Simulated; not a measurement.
## Compressing Li2FeS2: a fit and a missing row

Li2FeS2, P-3m1, a = 3.786 Å, c = 6.107 Å. The structure is a Materials Project entry; whether it is the stable form wasn't checked. The program: r2SCAN, PAW, 500 eV, Γ-centred 12×12×6 mesh on 5 atoms, Gaussian smearing 0.10 eV; collinear spin, largest moment 3.5 μB. Shape and atoms are relaxed at each volume; pressure is positive in compression.

| V (Å³/atom) | P (GPa) |
| --- | --- |
| 13.341 | 10.54 |
| 13.796 | ? |
| 14.251 | 4.44 |
| 14.706 | 2.04 |
| 15.160 | -0.01 |
| 15.615 | -1.74 |
| 16.070 | -3.21 |
| 16.676 | -4.79 |

Q: Take V0 = 15.160 Å³/atom, count pressures from its P0 = -0.01 GPa, fit the third-order Birch–Murnaghan form to the other rows, and predict the missing pressure.

A: With the Eulerian strain f = ½[(V0/V)^(2/3) − 1] and y = (P − P0)/[3f(1 + 2f)^(5/2)], the form is the line y = B0 + 1.5 B0 (B0′ − 4) f. Rows (f, y): 0.04447, 63.9; 0.02104, 63.6; 0.01024, 63.4; -0.00976, 62.1; -0.01906, 61.7; -0.03078, 60.7. Means f = 0.002692, y = 62.567; Σ(Δf)² = 0.003888, ΣΔfΔy = 0.1681; the slope is their ratio. y = 62.45 + 43.24 f GPa, so B0 = 62.5 GPa and B0′ = 4 + 2 × (43.24)/(3 × 62.45) = 4.46. At V = 13.796, f = 0.03244, y = 63.85 and P = 7.26 GPa. The run gave 7.24 GPa, so the fit is 0.02 GPa too high, within the rms miss on the fitted rows (0.04 GPa).

The state reached may not be the lowest one. The cell holds one magnetic atom, so it can only be ferromagnetic; an antiferromagnetic order may lie lower.

Cost: 8 runs of about 19 core-minutes in all, on Oxide Virtual Turin-like Processor (Zen 5) (shared hosts).